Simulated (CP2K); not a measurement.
**CuO in CP2K: the effect of Hubbard term**

Crystal: CuO.

```
Cu O
1.0
     2.93287    0.00000    0.00000
    -0.22975    2.92386    0.00000
     0.00000    0.00000    5.15593
Cu O
2 2
Direct
  0.50000 0.00000 0.00000
  0.00000 0.50000 0.50000
  0.50000 0.50000 0.25000
  0.50000 0.50000 0.75000
```

Measurements of this composition are mostly on another form, of space group No. 15.

Alike in all runs:

| Property | Result |
| --- | --- |
| Program | CP2K 2026.2 |
| Task | single point |
| Functional | PBE |
| Potentials or basis | GTH_POTENTIALS Cu GTH-PBE-q11, O GTH-PBE-q6; DZVP-MOLOPT-SR-GTH basis |
| Density cutoff | 8163 eV |
| k mesh | 7 × 7 × 4 |
| Occupations | fermi-dirac, width 0.05 eV |
| Spin | no spin polarisation |
| SCF solver | diagonalisation with k points |
| Quickstep method | GPW |
| EPS_DEFAULT | 1.0E-9 |
| EPS_SCF | 1.0E-6 |
| MAX_SCF | 100 |
| SCF_GUESS | ATOMIC |
| k points reduced by the point group | yes |
| Mesh centred on Gamma | yes |

```csv
Hubbard term,largest force (eV/Å)
none,0.08
Cu d U = 2.0 eV,0.08
Cu d U = 4.0 eV,?
```

Q: What does the run with Hubbard term Cu d U = 4.0 eV give?

A: Largest force 0.07 eV/Å.

Caveats: the run has no spin polarisation; the U term came out negative, which shows unphysical Mulliken occupations (some runs); this program's U acts on Mulliken populations of all basis functions of the shell, so it isn't the U of plane-wave codes (some runs); energies scatter by some meV and the pressure isn't listed (some runs); U without spin polarisation on a metal has little footing (some runs).

Wall-clock times with 4 atoms in the input: PBE single point, 33 s; PBE+U single point (2 runs), 34 to 36 s each. They ran on 2 MPI ranks of Arm Neoverse V2. Launch command: `OMP_NUM_THREADS=1 mpirun -n 2 cp2k.psmp -i cuo_scf.inp -o cuo_scf.out`. Each time covers all that its run computed. The hosts were shared, so the times are rough.
